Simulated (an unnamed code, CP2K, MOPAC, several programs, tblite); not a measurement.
What each method gives for CsAuBr3 (I4/mmm)

A 10-atom cell of CsAuBr3 (I4/mmm) from a materials database, relaxed with r2SCAN in the unnamed code, was computed with several methods. The symmetry is I4/mmm (No. 139, tetragonal); conventional cell a = 7.807 Å, c = 11.486 Å, 35.00 Å³ an atom. Around Cs lie 12 Br at 3.93–3.99 Å; around Au lie 4 Br at 2.49 Å; around Au lie 2 Br at 2.44 Å; around Br lie 1 Au at 2.44 Å and 4 Cs at 3.93 Å; around Br lie 1 Au at 2.49 Å and 4 Cs at 3.99 Å. No spin polarisation and no zero-point or thermal motion.

```
CELL_PARAMETERS angstrom
-3.90342 3.90342 5.74322
3.90342 -3.90342 5.74322
3.90342 3.90342 -5.74322
ATOMIC_POSITIONS crystal
Cs 0.25000 0.75000 0.50000
Cs 0.75000 0.25000 0.50000
Au 0.00000 0.00000 0.00000
Au 0.50000 0.50000 0.00000
Br 0.28743 0.28743 0.00000
Br 0.22551 0.77449 0.00000
Br 0.71257 0.71257 0.00000
Br 0.22551 0.22551 0.45103
Br 0.77449 0.22551 0.00000
Br 0.77449 0.77449 0.54897
```

Gaps and times are for a single point on this cell; volume and bulk modulus come from each method's own relaxation or energy curve at fixed shape, which is too stiff where a cell has free coordinates or axes. Times are rough, from shared hosts (Arm Neoverse V1), and each method has its own mesh and cell size. A double dagger marks a value from a curve with shape and coordinates held. GFN1-xTB (tblite): levels, charges or heat of formation failed a check of plausibility, so no values are given. PM6 (MOPAC), PM7 (MOPAC), GFN1-xTB (tblite), GFN2-xTB (tblite) treat a cluster of cells at its zone centre, which samples few k points: where these miss a band edge, the gap comes out too large for that reason alone. Gaps from k meshes are read at a limited set of points (mesh, symmetry points, PBE's band edges), so each method's own least gap may be somewhat smaller. xTB and the PM methods were fitted mostly to molecules, and can miss a solid's gap by electronvolts. Minimal bases can be far off for gaps. d marks a direct gap, i an indirect one (no mark: not told apart), a dash a value that wasn't computed or didn't pass its checks.

```json
{"method": "GFN1-xTB (tblite)", "kind": "tight binding", "gap (eV)": "–", "own volume (Å³/atom)": "–", "bulk modulus (GPa)": "–", "atoms computed": "20", "processor time": "–"}
{"method": "GFN2-xTB (tblite)", "kind": "tight binding", "gap (eV)": "0.63", "own volume (Å³/atom)": "33.99‡", "bulk modulus (GPa)": "17‡", "atoms computed": "20", "processor time": "–"}
{"method": "PM7 (MOPAC)", "kind": "semi-empirical", "gap (eV)": "6.37", "own volume (Å³/atom)": "–", "bulk modulus (GPa)": "–", "atoms computed": "20", "processor time": "–"}
{"method": "PM6 (MOPAC)", "kind": "semi-empirical", "gap (eV)": "5.62", "own volume (Å³/atom)": "–", "bulk modulus (GPa)": "–", "atoms computed": "20", "processor time": "–"}
{"method": "light PBE (260 eV and a coarse mesh)", "kind": "light plane-wave", "gap (eV)": "0.51 i", "own volume (Å³/atom)": "–", "bulk modulus (GPa)": "–", "atoms computed": "10", "processor time": "6.7 s"}
{"method": "PBE/SZV (CP2K)", "kind": "small basis", "gap (eV)": "0.47 i", "own volume (Å³/atom)": "–", "bulk modulus (GPa)": "–", "atoms computed": "10", "processor time": "–"}
{"method": "PBE", "kind": "semilocal", "gap (eV)": "0.63 i", "own volume (Å³/atom)": "37.26", "bulk modulus (GPa)": "26‡", "atoms computed": "10", "processor time": "63 s"}
{"method": "PBE/DZVP (CP2K)", "kind": "small basis", "gap (eV)": "0.58 i", "own volume (Å³/atom)": "37.35‡", "bulk modulus (GPa)": "26‡", "atoms computed": "10", "processor time": "–"}
{"method": "r2SCAN", "kind": "semilocal", "gap (eV)": "0.69 i", "own volume (Å³/atom)": "35.00", "bulk modulus (GPa)": "32‡", "atoms computed": "10", "processor time": "110 s"}
```

Against r2SCAN (0.69 eV) and with closed or daggered gaps left aside, the nearest gap at the points sampled is that of PBE (-0.06 eV) and the farthest that of PM7 (MOPAC) (+5.68 eV). r2SCAN is only a yardstick of convenience: semilocal gaps usually lie below measured ones, which GLLB-SC and hybrids aim to mend.

Volumes against r2SCAN's: PBE +6.5 %.

Runs without a result: GLLB-SC (GPAW) (single point, out of time).

No spin-orbit coupling is included; it can move band edges with weight on the heavy atoms by tenths of an eV.
